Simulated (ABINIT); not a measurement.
Runs of ABINIT 10.8.3 (patched build) on YbS. The structure is cubic, space group Fm-3m (No. 225). Conventional cell: a = 5.677 Å, b = 5.677 Å, c = 5.677 Å, α = 90.00°, β = 90.00°, γ = 90.00°. Around Yb (site symmetry m-3m) lie 6 S at 2.84 Å. Around S (site symmetry m-3m) lie 6 Yb at 2.84 Å. 

```csv
task,U,cell,cutoff (eV),double counting (usepawu),occupation projector (dmatpuopt),mixing weight of the magnetisation (diemixmag),cutoff smearing ecutsm (Ha),stop of the response cycle (tolvrs),other keys,gap on the mesh (eV),pressure (GPa),moment (μB)
phonons,Yb f U = 7 eV,cell relaxed at zero pressure by an earlier run,544,1,3,1,0.5,1e-11,diemixmag = 1,0.11,0.5,0.00
single point,"Yb f U = 6 eV, J = 0.7 eV",as given,408,4,-,-,-,-,-,0.14,-,0.00
single point,Yb f U = 7 eV,cell relaxed,544,1,-,-,-,-,-,0.23,(a),0.00
relaxation of cell and atoms,Yb f U = 7 eV,relaxed,544,1,-,-,0.5,-,-,0.23,0.0,0.00
```

Alike in all rows: level LDA+U; potentials or basis JTH PAW LDA v2.0; spin collinear, ferromagnetic start; k mesh 6 × 6 × 6; smearing fermi-dirac 0.05 eV.

Question: Estimate the missing entries.

Answer: (a) -0.1.

Caveats: spin-orbit coupling is left out, which moves the levels of the heavy elements; the mesh is coarse for a metal's response (some runs).

A k mesh can miss the band edges, and the runs leave out spin-orbit coupling on Yb.

Wall-clock times: LDA+U single point (2 runs, 2 atoms), 69 to 87 s each; LDA+U cell relaxation (2 atoms), 8.9 min; LDA+U phonon run, 10 min. They ran on one thread of Arm Neoverse V1. Each time covers all that its run computed. The hosts were shared with other jobs, which can slow a run.
